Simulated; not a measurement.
The system is PdAu3.

```
Au Pd
1.0
     4.07108    0.00000    0.00000
     0.00000    4.07108    0.00000
     0.00000    0.00000    4.07108
Au Pd
3 1
Direct
  0.50000 0.50000 0.00000
  0.50000 0.00000 0.50000
  0.00000 0.50000 0.50000
  0.00000 0.00000 0.00000
```

The cell comes from a database or a generator and needn't be the stable form of this composition.

Base run:

- Program: an electronic-structure code
- Functional: LDA
- Potentials or basis: all-electron LAPW, scalar-relativistic
- Cutoff: 231 eV (chosen from the basis error)
- Basis error allowed: 0.002 eV/atom
- k mesh: 7 × 7 × 7
- Occupations: fermi-dirac, width 0.05 eV
- Spin: no spin polarisation

Its results: pressure -10.0 GPa.

The run is repeated on the same cell with these changes: functional from LDA to PBEsol. What comes out?

Pressure -5.3 GPa.

PBEsol binds less tightly than LDA, so the same cell stands under more pressure.

Wall time of the runs with 4 atoms in the input: PBEsol band structure, 39 s; LDA band structure, 40 s. They ran on 2 threads of Arm Neoverse V1. This isn't a like-for-like benchmark. The hosts were shared, and the program was a development build.
